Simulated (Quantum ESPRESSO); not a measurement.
# TiS2 in Quantum ESPRESSO: notebook, part 2 of 2

Quantum ESPRESSO 7.5.

### 3 Work function, PBE

pw.in

```
&CONTROL
  calculation = 'scf'
  prefix = 'pwscf'
  outdir = './tmp'
  pseudo_dir = './pseudo'
  tprnfor = .true.
  disk_io = 'low'
/
&SYSTEM
  ibrav = 0
  celldm(1) = 8
  nat = 6
  ntyp = 2
  ecutwfc = 70
  nbnd = 33
  occupations = 'smearing'
  smearing = 'fd'
  degauss = 0.00367493
/
&ELECTRONS
  conv_thr = 6d-09
  electron_maxstep = 150
  mixing_beta = 0.3
  mixing_mode = 'local-TF'
/
ATOMIC_SPECIES
S     32.0600 16_S_6_1.8_1.9_pbe_n_v1.0.upf
Ti    47.8670 22_Ti_12_2.0_2.8_pbe_n_v1.0.upf
CELL_PARAMETERS alat
  0.8059683274103  -0.0000000000000   0.0000000000000
 -0.4029841637049   0.6979890461828   0.0000000000000
  0.0000000000000   0.0000000000000   5.5611096611253
ATOMIC_POSITIONS crystal
S      0.6666666667    0.3333333334    0.3185727939
Ti     0.0000000000    0.0000000000    0.3790485293
S      0.3333333333    0.6666666666    0.4395242646
S      0.6666666667    0.3333333334    0.5604757354
Ti     0.0000000000    0.0000000000    0.6209514707
S      0.3333333333    0.6666666666    0.6814272061
K_POINTS automatic
9 9 1 0 0 0
```

pp_density.in

```
&INPUTPP
  prefix = 'pwscf'
  outdir = './tmp'
  filplot = 'density.dat'
  plot_num = 0
/
&PLOT
  nfile = 1
  filepp(1) = 'density.dat'
  iflag = 3
  output_format = 6
  fileout = 'density.cube'
/
```

pp_potential.in

```
&INPUTPP
  prefix = 'pwscf'
  outdir = './tmp'
  filplot = 'potential.dat'
  plot_num = 11
/
&PLOT
  nfile = 1
  filepp(1) = 'potential.dat'
  iflag = 3
  output_format = 6
  fileout = 'potential.cube'
/
```

pp_elf.in

```
&INPUTPP
  prefix = 'pwscf'
  outdir = './tmp'
  filplot = 'elf.dat'
  plot_num = 8
/
&PLOT
  nfile = 1
  filepp(1) = 'elf.dat'
  iflag = 3
  output_format = 6
  fileout = 'elf.cube'
/
```

Potentials or basis: SPMS 1.0 PBE.

Command:

```bash
> OMP_NUM_THREADS=1 mpirun -n 2 pw.x -nk 2 -in pw.in > pw.out
> OMP_NUM_THREADS=1 mpirun -n 1 pp.x -in pp_density.in > pp_density.out
> OMP_NUM_THREADS=1 mpirun -n 1 pp.x -in pp_potential.in > pp_potential.out
> OMP_NUM_THREADS=1 mpirun -n 1 pp.x -in pp_elf.in > pp_elf.out
```

pw.out:

```text
This program is part of the open-source Quantum ESPRESSO suite
     for quantum simulation of materials; please cite
         "P. Giannozzi et al., J. Phys.:Condens. Matter 21 395502 (2009);
         "P. Giannozzi et al., J. Phys.:Condens. Matter 29 465901 (2017);
         "P. Giannozzi et al., J. Chem. Phys. 152 154105 (2020);
     in publications or presentations arising from this work. More details at

     Message from routine setup:
     using ibrav=0 with symmetry is DISCOURAGED, use correct ibrav instead

     K-points division:     npool     =       2
     Subspace diagonalization in iterative solution of the eigenvalue problem:
     a serial algorithm will be used

     G-vector sticks info
     --------------------
     sticks:   dense  smooth     PW     G-vecs:    dense   smooth      PW
     Sum         805     805    241               126681   126681   19855

     Using Slab Decomposition

     bravais-lattice index     =            0
     lattice parameter (alat)  =       8.0000  a.u.
     unit-cell volume          =    1601.7621 (a.u.)^3
     number of atoms/cell      =            6
     number of atomic types    =            2
     number of electrons       =        48.00
     number of Kohn-Sham states=           33
     kinetic-energy cutoff     =      70.0000  Ry
     charge density cutoff     =     280.0000  Ry
     scf convergence threshold =      6.0E-09
     mixing beta               =       0.3000
     number of iterations used =            8  local-TF  mixing
     Exchange-correlation= PBE
                           (   1   4   3   4   0   0   0)

     celldm(1)=   8.000000  celldm(2)=   0.000000  celldm(3)=   0.000000
     celldm(4)=   0.000000  celldm(5)=   0.000000  celldm(6)=   0.000000

     crystal axes: (cart. coord. in units of alat)
               a(1) = (   0.805968  -0.000000   0.000000 )
               a(2) = (  -0.402984   0.697989   0.000000 )
               a(3) = (   0.000000   0.000000   5.561110 )

     reciprocal axes: (cart. coord. in units 2 pi/alat)
               b(1) = (  1.240744  0.716344 -0.000000 )
               b(2) = (  0.000000  1.432687 -0.000000 )
               b(3) = ( -0.000000 -0.000000  0.179820 )

     PseudoPot. # 1 for S  read from file:
     16_S_6_1.8_1.9_pbe_n_v1.0.upf
     Pseudo is Norm-conserving + core correction, Zval =  6.0
     Generated using ONCVPSP code by D. R. Hamann
     Using radial grid of 1148 points,  6 beta functions with:
                l(1) =   0
                l(2) =   0
                l(3) =   1
                l(4) =   1
                l(5) =   2
                l(6) =   2

     PseudoPot. # 2 for Ti read from file:
     22_Ti_12_2.0_2.8_pbe_n_v1.0.upf
     Pseudo is Norm-conserving + core correction, Zval = 12.0
     Generated using ONCVPSP code by D. R. Hamann
     Using radial grid of 1584 points,  6 beta functions with:
                l(1) =   0
                l(2) =   0
                l(3) =   1
                l(4) =   1
                l(5) =   2
                l(6) =   2

     atomic species   valence    mass     pseudopotential
     S                 6.00    32.06000     S ( 1.00)
     Ti               12.00    47.86700     Ti( 1.00)

     12 Sym. Ops., with inversion, found

   Cartesian axes

     site n.     atom                  positions (alat units)
         1        S      tau(   1) = (   0.4029842   0.2326630   1.7716182  )
         2        Ti     tau(   2) = (   0.0000000   0.0000000   2.1079304  )
         3        S      tau(   3) = (   0.0000000   0.4653260   2.4442426  )
         4        S      tau(   4) = (   0.4029842   0.2326630   3.1168670  )
         5        Ti     tau(   5) = (   0.0000000   0.0000000   3.4531792  )
         6        S      tau(   6) = (   0.0000000   0.4653260   3.7894914  )

     number of k points=    12  Fermi-Dirac smearing, width (Ry)=  0.0037
                       cart. coord. in units 2pi/alat
        k(    1) = (   0.0000000   0.0000000   0.0000000), wk =   0.0246914
        k(    2) = (   0.0000000   0.1591875   0.0000000), wk =   0.1481481
        k(    3) = (   0.0000000   0.3183749   0.0000000), wk =   0.1481481
        k(    4) = (   0.0000000   0.4775624   0.0000000), wk =   0.1481481
        k(    5) = (   0.0000000   0.6367499   0.0000000), wk =   0.1481481
        k(    6) = (   0.1378604   0.2387812   0.0000000), wk =   0.1481481
        k(    7) = (   0.1378604   0.3979687   0.0000000), wk =   0.2962963
        k(    8) = (   0.1378604   0.5571561   0.0000000), wk =   0.2962963
        k(    9) = (   0.1378604   0.7163436   0.0000000), wk =   0.1481481
        k(   10) = (   0.2757208   0.4775624   0.0000000), wk =   0.1481481
        k(   11) = (   0.2757208   0.6367499   0.0000000), wk =   0.2962963
        k(   12) = (   0.4135812   0.7163436   0.0000000), wk =   0.0493827

     Dense  grid:   126681 G-vectors     FFT dimensions: (  36,  36, 240)

     Initial potential from superposition of free atoms

     starting charge      47.9967, renormalised to      48.0000

     negative rho (up, down):  1.103E-06 0.000E+00
     Starting wfcs are   36 randomized atomic wfcs

     Self-consistent Calculation

     iteration #  1     ecut=    70.00 Ry     beta= 0.30
     Davidson diagonalization with overlap
     ethr =  1.00E-02,  avg # of iterations =  2.1

     total energy              =    -323.29668413 Ry
     estimated scf accuracy    <       0.50843432 Ry

     iteration #  2     ecut=    70.00 Ry     beta= 0.30
     Davidson diagonalization with overlap
     ethr =  1.06E-03,  avg # of iterations =  1.2

     total energy              =    -323.26623513 Ry
     estimated scf accuracy    <       0.20137341 Ry

     iteration #  3     ecut=    70.00 Ry     beta= 0.30
     Davidson diagonalization with overlap
     ethr =  4.20E-04,  avg # of iterations =  2.7

     total energy              =    -323.28151755 Ry
     estimated scf accuracy    <       0.06514341 Ry

     iteration #  4     ecut=    70.00 Ry     beta= 0.30
     Davidson diagonalization with overlap
     ethr =  1.36E-04,  avg # of iterations =  2.0

     total energy              =    -323.27286679 Ry
     estimated scf accuracy    <       0.05481837 Ry

     iteration #  5     ecut=    70.00 Ry     beta= 0.30
     Davidson diagonalization with overlap
     ethr =  1.14E-04,  avg # of iterations =  3.0
[... 88 lines left out ...]
     iteration # 16     ecut=    70.00 Ry     beta= 0.30
     Davidson diagonalization with overlap
     ethr =  1.13E-09,  avg # of iterations =  1.9

     negative rho (up, down):  2.089E-06 0.000E+00

     total energy              =    -323.28187782 Ry
     estimated scf accuracy    <       0.00000006 Ry

     iteration # 17     ecut=    70.00 Ry     beta= 0.30
     Davidson diagonalization with overlap
     ethr =  1.20E-10,  avg # of iterations =  4.3

     negative rho (up, down):  1.624E-06 0.000E+00

     total energy              =    -323.28187783 Ry
     estimated scf accuracy    <       0.00000002 Ry

     iteration # 18     ecut=    70.00 Ry     beta= 0.30
     Davidson diagonalization with overlap
     ethr =  4.81E-11,  avg # of iterations =  1.5

     End of self-consistent calculation

          k = 0.0000 0.0000 0.0000 ( 15869 PWs)   bands (ev):

   -56.8909 -56.8909 -33.1134 -33.1133 -33.0673 -33.0673 -33.0673 -33.0673
   -12.8532 -12.6495 -11.6618 -11.3830  -4.2003  -3.4359  -1.9506  -1.9506
    -1.9275  -1.9275  -1.0765   0.0683   0.7601   0.7601   0.8484   0.8484
     1.2765   1.2765   1.2851   1.2851   1.8190   2.1593   4.3399   4.3399
     4.4884

          k = 0.0000 0.1592 0.0000 ( 15893 PWs)   bands (ev):

   -56.8895 -56.8895 -33.1104 -33.1104 -33.0824 -33.0824 -33.0708 -33.0708
   -12.7113 -12.5099 -11.6072 -11.3451  -4.0405  -3.3020  -2.4211  -2.2399
    -1.9077  -1.8747  -0.6450  -0.3062  -0.1811   0.2073   0.2206   0.2992
     1.4377   1.4516   1.7911   1.8112   2.0669   2.4139   3.9538   4.0384
     4.2220

          k = 0.0000 0.3184 0.0000 ( 15883 PWs)   bands (ev):

   -56.8860 -56.8860 -33.1204 -33.1204 -33.1028 -33.1027 -33.0794 -33.0794
   -12.3211 -12.1294 -11.4624 -11.2488  -3.6545  -3.0737  -2.9862  -2.6455
    -1.8354  -1.8204  -1.7786  -1.6612  -0.3924  -0.3622  -0.2528   0.0983
     1.2413   1.3095   2.2130   2.2565   2.3759   2.6497   3.6163   3.9206
     4.1051

          k = 0.0000 0.4776 0.0000 ( 15865 PWs)   bands (ev):

   -56.8820 -56.8820 -33.1631 -33.1631 -33.0943 -33.0942 -33.0892 -33.0892
   -11.8040 -11.6383 -11.2788 -11.1387  -3.7503  -3.5589  -3.2077  -2.9208
    -2.6545  -2.0680  -1.8575  -1.7757  -0.9010  -0.6317  -0.4992  -0.3918
     0.9918   1.1108   2.3179   2.3569   2.5636   2.7422   4.0108   4.1750
     4.3849
[... 43 lines left out ...]
   -56.8803 -56.8803 -33.1651 -33.1650 -33.1106 -33.1106 -33.0904 -33.0904
   -11.5507 -11.4013 -11.1929 -11.0958  -3.5702  -3.4666  -3.3138  -3.2254
    -2.4060  -2.1209  -1.9884  -1.8746  -1.7546  -1.6827  -0.7916  -0.7440
     1.7100   1.7679   2.1426   2.3635   2.5593   2.5637   3.5493   3.6953
     4.4899

          k = 0.2757 0.6367 0.0000 ( 15790 PWs)   bands (ev):

   -56.8783 -56.8783 -33.1746 -33.1746 -33.1270 -33.1270 -33.0863 -33.0863
   -11.2268 -11.1282 -11.0654 -11.0421  -3.8675  -3.8357  -3.4492  -3.2358
    -2.5113  -2.4219  -2.0123  -1.9531  -1.8204  -1.5502  -1.3088  -1.1534
     1.7316   1.8414   2.3025   2.4406   2.4737   2.5318   3.7086   3.8676
     4.3912

          k = 0.4136 0.7163 0.0000 ( 15768 PWs)   bands (ev):

   -56.8776 -56.8776 -33.1554 -33.1554 -33.1553 -33.1553 -33.0849 -33.0849
   -11.0852 -11.0852 -11.0081 -11.0081  -3.4895  -3.4895  -3.3658  -3.2864
    -3.2864  -3.1223  -2.0046  -1.7061  -1.7061  -1.6774  -1.4824  -1.4824
     1.9546   1.9638   2.3412   2.3412   2.5034   2.5034   3.9044   3.9044
     4.2449

     the Fermi energy is     0.8039 ev

!    total energy              =    -323.28187783 Ry
     estimated scf accuracy    <          9.8E-10 Ry
     smearing contrib. (-TS)   =      -0.00068252 Ry
     internal energy E=F+TS    =    -323.28119531 Ry

     The total energy is F=E-TS. E is the sum of the following terms:
     one-electron contribution =   -1947.65992048 Ry
     hartree contribution      =     976.93706584 Ry
     xc contribution           =     -59.19769668 Ry
     ewald contribution        =     706.63935601 Ry

     convergence has been achieved in  18 iterations

     Forces acting on atoms (cartesian axes, Ry/au):

     atom    1 type  1   force =     0.00000000   -0.00000000    0.00022344
     atom    2 type  2   force =     0.00000000   -0.00000000    0.00002655
     atom    3 type  1   force =     0.00000000    0.00000000   -0.00572755
     atom    4 type  1   force =     0.00000000   -0.00000000    0.00572755
     atom    5 type  2   force =     0.00000000   -0.00000000   -0.00002655
     atom    6 type  1   force =     0.00000000    0.00000000   -0.00022344

     Total force =     0.008106     Total SCF correction =     0.000041

=------------------------------------------------------------------------------=
   JOB DONE.
=------------------------------------------------------------------------------=
```

Run time: 99 s. Hardware: 2 MPI ranks of Intel Xeon Platinum 8488C (Sapphire Rapids), shared host; peak memory 0.54 GiB.

What came out:

```
Free energy                     : -4398.4740 eV
Largest force                   : 0.147 eV/Å
Band gap on the k mesh          : none (metal or under the smearing width)
Work function of the upper face : 5.82 eV
Work function of the lower face : 5.82 eV
```

Forces on the atoms (eV/Å):
```
S    0.000  0.000  0.006
Ti   0.000  0.000  0.001
S    0.000  0.000 -0.147
S    0.000  0.000  0.147
Ti   0.000  0.000 -0.001
S    0.000  0.000 -0.006
```

### 4 Work function, PBE

pw.in: that of step 3 with these lines changed.

```diff
@@ -13,3 +13,4 @@
   ntyp = 2
-  ecutwfc = 70
+  ecutwfc = 55
+  ecutrho = 440
   nbnd = 33
@@ -26,4 +27,4 @@
 ATOMIC_SPECIES
-S     32.0600 16_S_6_1.8_1.9_pbe_n_v1.0.upf
-Ti    47.8670 22_Ti_12_2.0_2.8_pbe_n_v1.0.upf
+S     32.0600 s_pbe_v1.4.uspp.F.UPF
+Ti    47.8670 ti_pbe_v1.4.uspp.F.UPF
 CELL_PARAMETERS alat
```

pp_density.in is that of step 3.

pp_potential.in is that of step 3.

Potentials or basis: SSSP 1.3 efficiency PBE.

Command:

```bash
> OMP_NUM_THREADS=1 mpirun -n 2 pw.x -nk 2 -in pw.in > pw.out
> OMP_NUM_THREADS=1 mpirun -n 1 pp.x -in pp_density.in > pp_density.out
> OMP_NUM_THREADS=1 mpirun -n 1 pp.x -in pp_potential.in > pp_potential.out
```

pw.out:

```text
This program is part of the open-source Quantum ESPRESSO suite
     for quantum simulation of materials; please cite
         "P. Giannozzi et al., J. Phys.:Condens. Matter 21 395502 (2009);
         "P. Giannozzi et al., J. Phys.:Condens. Matter 29 465901 (2017);
         "P. Giannozzi et al., J. Chem. Phys. 152 154105 (2020);
     in publications or presentations arising from this work. More details at

     Message from routine setup:
     using ibrav=0 with symmetry is DISCOURAGED, use correct ibrav instead

     K-points division:     npool     =       2
     Subspace diagonalization in iterative solution of the eigenvalue problem:
     a serial algorithm will be used

     G-vector sticks info
     --------------------
     sticks:   dense  smooth     PW     G-vecs:    dense   smooth      PW
     Sum        1261     637    187               249789    88387   14221

     Using Slab Decomposition

[... 292 lines left out ...]
     1.2355   1.2355   1.2440   1.2440   1.7797   2.1207   4.2951   4.2951
     4.4432
[... 83 lines left out ...]
   -56.8871 -56.8871 -33.1683 -33.1683 -33.1682 -33.1682 -33.0988 -33.0988
   -11.1171 -11.1171 -11.0397 -11.0397  -3.5187  -3.5187  -3.3927  -3.3157
    -3.3157  -3.1487  -2.0337  -1.7380  -1.7380  -1.7064  -1.5159  -1.5159
     1.9130   1.9220   2.2993   2.2993   2.4614   2.4614   3.8523   3.8525
     4.1934

     the Fermi energy is     0.7683 ev

!    total energy              =    -335.46495169 Ry
     estimated scf accuracy    <          5.1E-09 Ry
     smearing contrib. (-TS)   =      -0.00068717 Ry
     internal energy E=F+TS    =    -335.46426453 Ry

     The total energy is F=E-TS. E is the sum of the following terms:
     one-electron contribution =   -1951.93505136 Ry
     hartree contribution      =     979.61980024 Ry
     xc contribution           =     -69.78836942 Ry
     ewald contribution        =     706.63935601 Ry

     convergence has been achieved in  20 iterations

     negative rho (up, down):  1.591E-03 0.000E+00

     Forces acting on atoms (cartesian axes, Ry/au):

     atom    1 type  1   force =    -0.00000000   -0.00000000    0.00049414
     atom    2 type  2   force =    -0.00000000   -0.00000000    0.00004213
     atom    3 type  1   force =     0.00000000    0.00000000   -0.00598564
     atom    4 type  1   force =     0.00000000    0.00000000    0.00598564
     atom    5 type  2   force =     0.00000000    0.00000000   -0.00004213
     atom    6 type  1   force =    -0.00000000    0.00000000   -0.00049414

     Total force =     0.008494     Total SCF correction =     0.000209

=------------------------------------------------------------------------------=
   JOB DONE.
=------------------------------------------------------------------------------=
```

pp_density.out:

```text
This program is part of the open-source Quantum ESPRESSO suite
     for quantum simulation of materials; please cite
         "P. Giannozzi et al., J. Phys.:Condens. Matter 21 395502 (2009);
         "P. Giannozzi et al., J. Phys.:Condens. Matter 29 465901 (2017);
         "P. Giannozzi et al., J. Chem. Phys. 152 154105 (2020);
     in publications or presentations arising from this work. More details at

     IMPORTANT: XC functional enforced from input :
     Exchange-correlation= PBE
                           (   1   4   3   4   0   0   0)
     Any further DFT definition will be discarded
     Please, verify this is what you really want

     G-vector sticks info
     --------------------
     sticks:   dense  smooth     PW     G-vecs:    dense   smooth      PW
     Sum        1261     637    187               249789    88387   14221

     Using Slab Decomposition

     Check: negative core charge=   -0.000001

     negative rho (up, down):  1.591E-03 0.000E+00

     Calling punch_plot, plot_num =   0
     Writing data to file  density.dat
     Reading data from file  density.dat

     Writing data to be plotted to file density.cube
     Plot Type: 3D                     Output format: Gaussian cube

=------------------------------------------------------------------------------=
   JOB DONE.
=------------------------------------------------------------------------------=
```

pp_potential.out:

```text
This program is part of the open-source Quantum ESPRESSO suite
     for quantum simulation of materials; please cite
         "P. Giannozzi et al., J. Phys.:Condens. Matter 21 395502 (2009);
         "P. Giannozzi et al., J. Phys.:Condens. Matter 29 465901 (2017);
         "P. Giannozzi et al., J. Chem. Phys. 152 154105 (2020);
     in publications or presentations arising from this work. More details at

     IMPORTANT: XC functional enforced from input :
     Exchange-correlation= PBE
                           (   1   4   3   4   0   0   0)
     Any further DFT definition will be discarded
     Please, verify this is what you really want

     G-vector sticks info
     --------------------
     sticks:   dense  smooth     PW     G-vecs:    dense   smooth      PW
     Sum        1261     637    187               249789    88387   14221

     Using Slab Decomposition

     Check: negative core charge=   -0.000001

     negative rho (up, down):  1.591E-03 0.000E+00

     Calling punch_plot, plot_num =  11
     Writing data to file  potential.dat
     Reading data from file  potential.dat

     Writing data to be plotted to file potential.cube
     Plot Type: 3D                     Output format: Gaussian cube

=------------------------------------------------------------------------------=
   JOB DONE.
=------------------------------------------------------------------------------=
```

Wall time 2.3 min (2 MPI ranks of Intel Xeon Platinum 8488C (Sapphire Rapids), shared host); peak memory 1.1 GiB.

What came out:

* Free energy: -4564.2332 eV
* Largest force: 0.154 eV/Å
* Band gap on the k mesh: none (metal or under the smearing width)
* Work function of the upper face: 5.83 eV
* Work function of the lower face: 5.83 eV

Forces on the atoms (eV/Å):
```
S    0.000  0.000  0.013
Ti   0.000  0.000  0.001
S    0.000  0.000 -0.154
S    0.000  0.000  0.154
Ti   0.000  0.000 -0.001
S    0.000  0.000 -0.013
```

Levels at points of the mesh, in eV from the Fermi level:
```tsv
k point	band 22	band 23	band 24	band 25	band 26	band 27
(0.00, 0.00, 0.00)	-0.04	0.05	0.05	0.47	0.47	0.48
```

### 5 Overview

```tsv
potentials or basis	cutoff (eV)	gap on the mesh (eV)	largest force (eV/Å)	work function (eV)
SG15 PBE 1.2	952	none	0.13	5.82
SPMS 1.0 PBE	952	none	0.15	5.82
SSSP 1.3 efficiency PBE	748	none	0.15	5.83
```

Alike in all rows: task work function; level PBE; no spin polarisation; cell as given; k mesh 9 × 9 × 1; smearing fermi-dirac 0.05 eV.

Total energies depend on the potentials used, so only differences within one code and one set of settings carry meaning.
